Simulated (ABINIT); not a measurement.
A run of ABINIT 10.8.3 (patched build):

The input run.abi:

```
pp_dirpath "./"
pseudos "Ta.upf, Sc.upf, N.upf"

acell 3*1.0 Angstrom
rprim
     3.0850655424     0.0000000000     0.0000000000
    -1.5425327712     2.6717451321     0.0000000000
     0.0000000000     0.0000000000    10.3401360000
ntypat 3
znucl 73 21 7
natom 6
typat 1 1 2 2 3 3
xred
     0.3285960000     0.6572480000     0.2489040000
     0.6696490000     0.3366880000     0.7472010000
     0.0211850000    -0.0055510000    -0.0032500000
     0.0043380000    -0.0182150000     0.4988000000
     0.3459190000     0.6802090000     0.6327580000
     0.6575470000     0.3125830000     0.3725460000
chkprim 0
chksymtnons 0
tolsym 1.0e-6

ecut 42.0

kptopt 1
ngkpt 10 10 3
nshiftk 1
shiftk 0.0 0.0 0.0

ixc -116133

nband 35
occopt 3
tsmear 0.05 eV

nstep 100
tolvrs 1.0e-10

iomode 3
prtwf 0
prtden 0
prteig 0
prtebands 0
enunit 1
```

Potentials or basis: PseudoDojo NC SR PBEsol v0.4.1 standard.

The run is started by

```bash
$ mpirun --bind-to none -np 4 abinit run.abi > log 2>&1
```

Hardware: 4 MPI ranks on Arm Neoverse V2 (shared host).

Problem. Estimate the wall time of this run.

Solution. Run time: 10 min on 4 MPI ranks on Arm Neoverse V2, on a shared host, peak memory 1 GiB a rank. Counts: scf iterations 18, mpi ranks 4, k points 152, bands 35, plane waves 7527.
